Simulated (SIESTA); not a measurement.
# Ge2Mo under changes of volume

One of the cells (15.041 Å³/atom); the others are scaled copies at fixed shape and fractional positions:

```xyz
3
Lattice="-1.6601 1.6601 4.0932 1.6601 -1.6601 4.0932 1.6601 1.6601 -4.0932" Properties=species:S:1:pos:R:3 pbc="T T T"
Mo    0.0000    0.0000    0.0000
Ge    0.0000    0.0000    2.7697
Ge    0.0000    0.0000    5.4167
```

The cell comes from a database or a generator and needn't be the stable form of this composition.

```yaml
Program: SIESTA 5.4.2
Functional: LDA
Potentials_or_basis: PseudoDojo 0.4 standard (LDA files)
Basis: DZP (energy shift 0.003 Ry; two zetas on semicore shells)
Grid_cutoff: 800 Ry
Energy_shift: 0.003 Ry
k_mesh: 11 × 11 × 11
Occupations: fermi-dirac, width 0.05 eV
Spin: no spin polarisation
```

```csv
volume (Å³/atom),energy over the lowest point (meV/atom),pressure (GPa),largest force (eV/Å)
14.138,17.59,9.4,0.354
14.439,4.55,4.7,0.271
14.740,0.00,0.4,0.195
15.041,2.98,-3.4,0.121
15.341,12.60,-6.7,0.055
15.642,?,?,?
15.943,48.82,-12.3,0.064
```

Question: What does the run at 15.642 Å³/atom give?

Answer: Energy over the lowest point 28.10 meV/atom; pressure -9.6 GPa; largest force 0.007 eV/Å.

Worked out: A Birch-Murnaghan fit of order 3 (a polynomial in V^(-2/3)) to the other rows has its minimum at 14.77 Å³/atom with B0 = V·E''(V) = 194 GPa and B' = 5.0 at fixed shape and positions, which overstates the stiffness. It gives 28.10 meV/atom at 15.642 Å³/atom, against the run's 28.10, and -dE/dV = -9.7 GPa, against -9.6.

Energies are extrapolated to zero smearing.

Caveats: the basis of atomic orbitals isn't converged, which shifts pressures, moduli and gaps.

Run times: 7 timed runs behind this (LDA single point; inputs of 3 atoms) needed 3.3 to 4 min of wall time each (median 3.7 min), on one thread of Arm Neoverse V2. Launch command of the longest: `siesta < Ge2Mo.fdf > Ge2Mo.out 2>&1`. The hosts were shared with other jobs.
